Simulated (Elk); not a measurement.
Crystal: MoS2.

```
Mo S
1.0
     1.58000    0.91221    6.15000
    -1.58000    0.91221    6.15000
     0.00000   -1.82443    6.15000
Mo S
1 2
Direct
  0.00000 0.00000 0.00000
  0.41700 0.41700 0.41700
  0.25000 0.25000 0.25000
```

Measurements of this composition are mostly on another form, of space group No. 194.

Base run:

```yaml
Program: Elk 11.2.3 (patched build)
Functional: TB-mBJ
Potentials_or_basis: APW+lo
rgkmax: 8
k_mesh: 10 × 10 × 10
Occupations: fermi-dirac, width 0.05 eV
Spin: no spin polarisation
```

Its results: band gap on the k mesh 1.17 eV, indirect (least direct gap 1.96 eV).

Question: The run is repeated on the same cell with these changes: functional from TB-mBJ to LDA. What comes out?

Answer: Band gap on the k mesh 0.88 eV, indirect (least direct gap 1.96 eV).

Caveats: some core charge leaks from the spheres; this is a model potential without an energy functional, so only levels have meaning (some runs).

A k mesh can miss the band edges.

Wall time of the runs with 3 atoms in the input: LDA band structure, 92 s; TB-mBJ band structure, 14 min. They ran on 8 threads of Intel Xeon Platinum 8259CL (Skylake/Cascade Lake). The times give a sense of scale, and aren't a controlled comparison. The hosts were shared with other jobs, which can slow a run.
